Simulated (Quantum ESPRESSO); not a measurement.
The system is InP.

```xyz
4
Lattice="4.1681 0.0000 0.0000 -2.0841 3.6097 0.0000 0.0000 0.0000 6.8400" Properties=species:S:1:pos:R:3 pbc="T T T"
In    0.0000    2.4065    0.0013
In    2.0841    1.2032    3.4213
P     0.0000    2.4065    2.5637
P     2.0841    1.2032    5.9837
```

Measurements of this composition are mostly on another form, of space group No. 216.

Base run:

* Program: Quantum ESPRESSO 7.5
* Functional: PBE
* Potentials or basis: PseudoDojo 0.4.1 SR PBE standard
* Cutoff: 952 eV
* Density cutoff: 3810 eV
* k mesh: 7 × 7 × 4
* Occupations: fermi-dirac, width 0.05 eV
* Spin: no spin polarisation

Its results: band gap on the k mesh 0.65 eV, direct; pressure 1.8 GPa.

**Question.** The run is repeated on the same cell with these changes: functional from PBE to LDA; potentials or basis from PseudoDojo 0.4.1 SR PBE standard to PseudoDojo 0.4.1 SR LDA standard. What comes out?

**Answer.** Band gap on the k mesh 0.42 eV, direct; pressure -2.7 GPa.

Caveats: spin-orbit coupling is left out, which moves the levels of the heavy elements; some levels on the path didn't converge (some runs).

Wall times with 4 atoms in the input: LDA band structure, 4.5 min; PBE band structure, 4.7 min. They ran on one thread of Arm Neoverse V1. Each time covers all that its run computed. The hosts were shared with other jobs, which can slow a run.
